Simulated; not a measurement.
A 4-atom cell of Li3Sb started from a crystallographic database (r2SCAN geometry), in the program:

```
CELL_PARAMETERS angstrom
0.00000 3.27146 3.27146
3.27146 0.00000 3.27146
3.27146 3.27146 0.00000
ATOMIC_POSITIONS crystal
Li 0.25000 0.25000 0.25000
Li 0.75000 0.75000 0.75000
Li 0.50000 0.50000 0.50000
Sb 0.00000 0.00000 0.00000
```

G0W0@r2SCAN with 263 empty bands, a screening cutoff of 140 eV and a 4×4×4 mesh (PAW, contour deformation) gives 1.511 eV over the mesh points, from an r2SCAN gap of 1.101 eV; it sums over 275 bands with 259 plane waves in the screening and a wave cutoff of 500 eV. G0W0 values are finite-basis, finite-mesh values. Spin-unpolarised throughout; all numbers are computed.

**Question.** Estimate the gap with potentials of the kind norm-conserving.

**Answer.** 1.517 eV (+0.006 eV), from a Kohn-Sham gap of 1.101 eV.

**Question.** Another run gave a Kohn-Sham gap of 1.101 eV and a G0W0 gap of 1.567 eV, summing over 495 bands with 531 plane waves in the screening and a wave cutoff of 500 eV. What was changed?

**Answer.** Empty bands 483, screening cutoff 210 eV. The counts of bands and plane waves show it.

Spin-orbit coupling is left out, which matters wherever the heavy atoms make up the band edges.

Time and hardware: 3 timed runs behind this (inputs of 4 atoms) needed 38 s to 2.4 min of wall time each, on 2 threads of Intel Xeon 6975P-C (Granite Rapids). Launch command: `dft run input.yaml --threads 2 --pin off --max-ram 3686MiB --backend cpu --events-out ev --progress --plain --runs-dir out`. The hosts were shared with other jobs. The program was a development build.
